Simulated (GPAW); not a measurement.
# NbW (Cmmm) in GPAW: convergence with bands over the usual count

Aim: find how far bands over the usual count must go before the results for NbW settle, at PBE. This setting moves, with any that are tied to it; all else stays.

All numbers are computed with GPAW 26.7.0; they aren't measurements. Logs are shortened: lines on timing, memory, paths and dates and some standing lists are left out, and cuts for length are marked. The log counts tension as positive stress, the text compression.

### 1 The crystal as given

The structure is orthorhombic, space group Cmmm (No. 65). Conventional cell: a = 3.235 Å, b = 4.547 Å, c = 4.598 Å, α = 90.00°, β = 90.00°, γ = 90.00°. W (site symmetry mmm) has 4 W at 2.79 Å and 4 Nb at 2.81 Å as nearest neighbours. Nb (site symmetry mmm) is surrounded by 4 Nb at 2.79 Å and 4 W at 2.81 Å.

The cell comes from a database or a generator and needn't be the stable form of this composition.

### 2 With bands over the usual count 0.72

File run.py:

```python
from ase.dft.bandgap import bandgap
from ase.io import read, write
from ase.units import GPa
from gpaw import GPAW, PW

atoms = read('POSCAR')

calc = GPAW(mode=PW(600),
            xc='PBE',
            kpts={'size': (8, 8, 5), 'gamma': True},
            occupations={'name': 'fermi-dirac', 'width': 0.05},
            nbands=19,
            convergence={'density': 1e-05, 'energy': 1e-05},
            maxiter=100,
            txt='gpaw.txt')
atoms.calc = calc
energy = atoms.get_potential_energy()
forces = atoms.get_forces()
stress = atoms.get_stress()
calc.write('gs.gpw')
write('result.traj', atoms)
print(f'Energy: {energy:.6f} eV')
print('Forces (eV/A):')
print(forces.round(4))
print('Stress (GPa):', (stress / GPa).round(3))
print('Fermi level:', round(calc.get_fermi_level(), 4), 'eV')
print(f'Gap: {bandgap(calc)[0]:.4f} eV, direct: {bandgap(calc, direct=True)[0]:.4f} eV')
```

File POSCAR:

```
NbW
1.0
    1.6174292500     -2.2736268592      0.0000000000
    1.6174292500      2.2736268592      0.0000000000
    0.0000000000      0.0000000000      4.5984946638
W Nb
1 1
Direct
    0.5000000000      0.5000000000      0.5000000000
    0.0000000000      0.0000000000      0.0000000000
```

Potentials or basis: GPAW PAW data sets (gpaw-data 1.2.1), pw.

The run is started by

```bash
> OMP_NUM_THREADS=1 python run.py
```

gpaw.txt:

```text
__  _  _
 | _ |_)|_||  |
 |__||  | ||/\| - 26.7.0

Input parameters:
  mode=PW(ecut=600.0),
  convergence={'density': 1e-05, 'energy': 1e-05},
  kpts=MonkhorstPack(size=(8, 8, 5), gamma=True),
  maxiter=100,
  nbands=19,
  occupations=Occupations(name='fermi-dirac', width=0.05),
  xc=XC(name='PBE')

Diagonalizing LCAO Hamiltonian
Converting LCAO to pw mode

           W

       Nb

Atoms  # Å, Bohr magnetons
|   | symbol |        x |        y |        z |    initial magnetic moments |
|---|--------|----------|----------|----------|-----------------------------|
| 0 |      W | 1.617429 | 0.000000 | 2.299247 | ( 0.0000,  0.0000,  0.0000) |
| 1 |     Nb | 0.000000 | 0.000000 | 0.000000 | ( 0.0000,  0.0000,  0.0000) |

Unit cell  # Å
| periodic |        x |         y |        z |  lengths |     angles |
|----------|----------|-----------|----------|----------|------------|
|      yes | 1.617429 | -2.273627 | 0.000000 | 2.790243 |  90.000000 |
|      yes | 1.617429 |  2.273627 | 0.000000 | 2.790243 |  90.000000 |
|      yes | 0.000000 |  0.000000 | 4.598495 | 4.598495 | 109.144873 |

Number of symmetries: 8
Symmetry operations  # r_c * U_cc + t_c -> r_c
|   | kind |            matrix            |
|---|------|------------------------------|
| 0 |  E   |  1, 0, 0,  0, 1, 0,  0, 0, 1 |
| 1 |  σ   |  1, 0, 0,  0, 1, 0,  0, 0,-1 |
| 2 |  σ   |  0, 1, 0,  1, 0, 0,  0, 0, 1 |
| 3 |  C2  |  0, 1, 0,  1, 0, 0,  0, 0,-1 |
| 4 |  σ   |  0,-1, 0, -1, 0, 0,  0, 0, 1 |
| 5 |  C2  |  0,-1, 0, -1, 0, 0,  0, 0,-1 |
| 6 |  C2  | -1, 0, 0,  0,-1, 0,  0, 0, 1 |
| 7 |  i   | -1, 0, 0,  0,-1, 0,  0, 0,-1 |

BZ-sampling:
  Number of BZ points: 320
  Number of IBZ points: 63

  Monkhorst-Pack size: [8, 8, 5]
  Monkhorst-Pack shift: [0.0625, 0.0625, 0.0]

K-points  # in reciprocal-cell coordinates
|     |                                coordinates |     weight |
|-----|--------------------------------------------|------------|
|   0 | (  0.00000000,   0.00000000,   0.00000000) | 0.00312500 |
|   1 | (  0.00000000,   0.00000000,   0.20000000) | 0.00625000 |
|   2 | (  0.00000000,   0.00000000,   0.40000000) | 0.00625000 |
|   3 | (  0.12500000,  -0.12500000,   0.00000000) | 0.00625000 |
|   4 | (  0.12500000,  -0.12500000,   0.20000000) | 0.01250000 |
|   5 | (  0.12500000,  -0.12500000,   0.40000000) | 0.01250000 |
|   6 | (  0.12500000,   0.00000000,   0.00000000) | 0.01250000 |
|   7 | (  0.12500000,   0.00000000,   0.20000000) | 0.02500000 |
|   8 | (  0.12500000,   0.00000000,   0.40000000) | 0.02500000 |
|   9 | (  0.12500000,   0.12500000,   0.00000000) | 0.00625000 |
| ... |                                            |            |
|  62 | (  0.50000000,   0.50000000,   0.40000000) | 0.00625000 |

Plane wave coefficients: 1144
Cutoff: 600.0 eV

Spin-components: 1 (collinear spins)
Bands:           19
Projectors:      12
Spin-degeneracy: 2
Datatype:        complex128

Parallelization:
  kpt:    1
  domain: 1
  band:   1

Density:
  Valence electrons: 27.0
  Components: 1
  Grid points: [16 16 27]
  Charge: 0.0  # |e|

Potential:
  Grid points: [16 16 27]

species:
  W:
    name:    Tungsten
    Z:       74.0
    valence: 14
    core:    60
    charge:  0.0  # [|e|]
    compensation charges:
      type: gauss
      rc: 0.40  # [Å]
      lmax: 2
    cutoffs:
      filter: 2.36  # [Å]
      core: 3.02  # [Å]
    projectors
    | kind |    occ | energy [eV] | rcut [Å] |
    |------|--------|-------------|----------|
    |   5s |  2.000 |     -78.830 |    1.344 |
    |   6s |  2.000 |      -5.697 |    1.344 |
    |   5p |  6.000 |     -43.233 |    1.355 |
    |   6p |  0.000 |      -1.367 |    1.355 |
    |   5d |  4.000 |      -4.494 |    1.228 |
    |    d |        |      22.717 |    1.228 |

    Using partial waves for W as LCAO basis

  Nb:
    name:    Niobium
    Z:       41.0
    valence: 13
    core:    28
    charge:  0.0  # [|e|]
    compensation charges:
      type: gauss
      rc: 0.40  # [Å]
      lmax: 2
    cutoffs:
      filter: 2.35  # [Å]
      core: 1.51  # [Å]
    projectors
    | kind |    occ | energy [eV] | rcut [Å] |
    |------|--------|-------------|----------|
    |   4s |  2.000 |     -58.361 |    1.323 |
    |   5s |  1.000 |      -3.980 |    1.323 |
    |   4p |  6.000 |     -34.526 |    1.323 |
    |   5p |  0.000 |      -1.111 |    1.323 |
    |   4d |  4.000 |      -3.041 |    1.244 |
    |    d |        |      24.171 |    1.244 |

    Using partial waves for Nb as LCAO basis

Reference energy: -542677.819444  # eV

eigensolver:
  PPCG
  Converge bands: occupied
  niter=2

density mixing:
  MSR1-Mixer
  Pratt-step length: 0.05
  Maximum mixing coefficient: 0.75
  Old densities: 10
  SVD Regularization: 0.005
  Good broyden scale: 1.0
  Trust region scale: 1.0
  Backstep threshold: 4.0
  History deletion threshold: 6.0
  Fourier metric: weight=20.0, sigma=0.015

occupation numbers:
  Fermi-Dirac:
    width: 0.0500  # eV

poisson solver:
  ecut: 4800.0  # eV

xc functional:
  name: PBE with 2 nearest neighbor stencil

convergence criteria:
- Maximum integral of absolute [dens]ity change: 1e-05 electrons / valence electron
- Maximum [total energy] change in last 3 cyles: 1e-05 eV / valence electron
- Maximum integral of absolute [eigenst]ate change: 4e-08 eV^2 / valence electron
maximum number of iterations: 100

SCF iterations
|iter     | |      energy | eigst |  dens |
|---------|-|-------------|-------|-------|
|iter:   1| |  -23.086567 | +0.10 |       |
|iter:   2| |  -22.797109 | -2.00 | -1.11 |
|iter:   3| |  -22.178109 | -1.28 | -1.15 |
|iter:   4| |  -22.030428 | -1.48 | -1.45 |
|iter:   5| |  -22.032635 | -3.23 | -2.04 |
|iter:   6| |  -22.033460 | -3.79 | -2.25 |
|iter:   7| |  -22.033482 | -5.38 | -3.41 |
|iter:   8| |  -22.033483c| -6.58 | -3.98 |
|iter:   9| |  -22.033483c| -7.84c| -4.74 |
|iter:  10| |  -22.033483c| -8.61c| -5.42c|

Converged in 10 steps
Energy contributions relative to reference atoms: (reference = -542677.819444)

Energy contributions:
  Kinetic:           3.483780
  Coulomb:          -9.960225
  Zero:             -0.066037
  External:          0.000000
  Xc:              -15.485773
  Entropy:          -0.010457
  Spinorbit:         0.000000
  ----------------------------
  Free energy:     -22.038712
  Extrapolated:    -22.033483

dipole moment: (-11.834634, -0.000000, -16.823457)  # |e|*Ang

Fermi level: 12.604
Eigenvalues  # (at kpt = [0.000, 0.000, 0.000])
| band index |      eig [eV] | occ [0-2] |
|------------|---------------|-----------|
|          0 |       -60.710 |     2.000 |
|        ... |               |           |
|          6 |       -17.253 |     2.000 |
|          7 |       -17.031 |     2.000 |
|          8 |         5.018 |     2.000 |
|          9 |         8.148 |     2.000 |
|         10 |        10.223 |     2.000 |
|         11 |        12.456 |     1.900 |
|         12 |        12.496 |     1.790 |
|         13 |        12.566 |     1.356 |
|         14 |        14.331 |     0.000 |
|         15 |        15.390 |     0.000 |
|         16 |        15.526 |     0.000 |
|         17 |        15.987 |     0.000 |
|         18 |        16.656 |     0.000 |

No gap
No difference between direct/indirect transitions

Forces  # eV/Ang
|       x |       y |       z |
|---------|---------|---------|
| 0.00000 | 0.00000 | 0.00000 |  # W    0
| 0.00000 | 0.00000 | 0.00000 |  # Nb   1

Stress tensor  # eV/Ang^3
|         x |         y |         z |
|-----------|-----------|-----------|
| -0.002771 |  0.000000 |  0.000000 |
|  0.000000 | -0.001325 |  0.000000 |
|  0.000000 |  0.000000 | -0.002936 |

# Writing to gs.gpw (mode='')
```

It took 22 s on 1 thread of Arm Neoverse V1, shared host; peak memory 0.16 GiB.

What came out:

```
Free energy            : -22.0387 eV
Pressure               : 0.4 GPa
Band gap on the k mesh : none (metal or under the smearing width)
```

### 3 With bands over the usual count 0.8

run.py, as its differences from that of step 2:

```diff
@@ -11,3 +11,3 @@
             occupations={'name': 'fermi-dirac', 'width': 0.05},
-            nbands=19,
+            nbands=21,
             convergence={'density': 1e-05, 'energy': 1e-05},
```

POSCAR is that of step 2.

Potentials or basis: GPAW PAW data sets (gpaw-data 1.2.1), pw.

The run is started by

```bash
> OMP_NUM_THREADS=1 python run.py
```

Wall time 24 s (1 thread of Arm Neoverse V1, shared host); peak memory 0.16 GiB.

It converged, with:

| Property | Result |
| --- | --- |
| Free energy | -22.0387 eV |
| Pressure | 0.4 GPa |
| Band gap on the k mesh | none (metal or under the smearing width) |

### 4 With bands over the usual count 0.9

run.py, as its differences from that of step 3:

```diff
@@ -11,3 +11,3 @@
             occupations={'name': 'fermi-dirac', 'width': 0.05},
-            nbands=21,
+            nbands=24,
             convergence={'density': 1e-05, 'energy': 1e-05},
```

POSCAR is that of step 3.

The run is started by

```bash
> OMP_NUM_THREADS=1 python run.py
```

Run time: 27 s. Hardware: 1 thread of Arm Neoverse V1, shared host; peak memory 0.17 GiB.

It converged, with:

```yaml
Free_energy: -22.0387 eV
Pressure: 0.4 GPa
Band_gap_on_the_k_mesh: none (metal or under the smearing width)
```

### 5 With bands over the usual count 1

run.py, as its differences from that of step 4:

```diff
@@ -11,3 +11,3 @@
             occupations={'name': 'fermi-dirac', 'width': 0.05},
-            nbands=24,
+            nbands=26,
             convergence={'density': 1e-05, 'energy': 1e-05},
```

POSCAR is that of step 4.

The run is started by

```bash
> OMP_NUM_THREADS=1 python run.py
```

It took 29 s on 1 thread of Arm Neoverse V1, shared host; peak memory 0.17 GiB.

Results (log left out):

- Free energy: -22.0387 eV
- Pressure: 0.4 GPa
- Band gap on the k mesh: none (metal or under the smearing width)

### 6 With bands over the usual count 1.3

run.py, as its differences from that of step 5:

```diff
@@ -11,3 +11,3 @@
             occupations={'name': 'fermi-dirac', 'width': 0.05},
-            nbands=26,
+            nbands=34,
             convergence={'density': 1e-05, 'energy': 1e-05},
```

POSCAR is that of step 5.

Potentials or basis: GPAW PAW data sets (gpaw-data 1.2.1), pw.

The run is started by

```bash
> OMP_NUM_THREADS=1 python run.py
```

Run time: 39 s. Hardware: 1 thread of Arm Neoverse V1, shared host; peak memory 0.18 GiB.

Results (log left out):

```yaml
Free_energy: -22.0387 eV
Pressure: 0.4 GPa
Band_gap_on_the_k_mesh: none (metal or under the smearing width)
```

### 7 With bands over the usual count 1.7

run.py, as its differences from that of step 6:

```diff
@@ -11,3 +11,3 @@
             occupations={'name': 'fermi-dirac', 'width': 0.05},
-            nbands=34,
+            nbands=44,
             convergence={'density': 1e-05, 'energy': 1e-05},
```

POSCAR is that of step 6.

The run is started by

```bash
> OMP_NUM_THREADS=1 python run.py
```

Run time: 49 s. Hardware: 1 thread of Arm Neoverse V1, shared host; peak memory 0.19 GiB.

It converged, with:

```
Free energy            : -22.0387 eV
Pressure               : 0.4 GPa
Band gap on the k mesh : none (metal or under the smearing width)
```

### 8 With bands over the usual count 2.5

run.py, as its differences from that of step 7:

```diff
@@ -11,3 +11,3 @@
             occupations={'name': 'fermi-dirac', 'width': 0.05},
-            nbands=44,
+            nbands=65,
             convergence={'density': 1e-05, 'energy': 1e-05},
```

POSCAR is that of step 7.

The run is started by

```bash
> OMP_NUM_THREADS=1 python run.py
```

Run time: 82 s. Hardware: 1 thread of Arm Neoverse V1, shared host; peak memory 0.21 GiB.

The run converged. Its results:

| Item | Value |
| --- | --- |
| Free energy | -22.0387 eV |
| Pressure | 0.4 GPa |
| Band gap on the k mesh | none (metal or under the smearing width) |

### 9 The series at a glance

| bands over the usual count | energy less the tightest run, at zero smearing (meV/atom) | SCF cycles | CPU time (s) | peak memory (GiB) |
| --- | --- | --- | --- | --- |
| 0.72 | 0.00 | 10 | 22 | 0.16 |
| 0.8 | 0.00 | 10 | 24 | 0.16 |
| 0.9 | 0.00 | 10 | 27 | 0.17 |
| 1 | 0.00 | 10 | 29 | 0.17 |
| 1.3 | 0.00 | 10 | 39 | 0.18 |
| 1.7 | 0.00 | 10 | 49 | 0.19 |
| 2.5 | 0.00 | 10 | 82 | 0.21 |

Against the tightest run, the energy stays within 1 meV/atom from 0.72 on. The tightest run that finished is the yardstick and may itself not be fully converged.
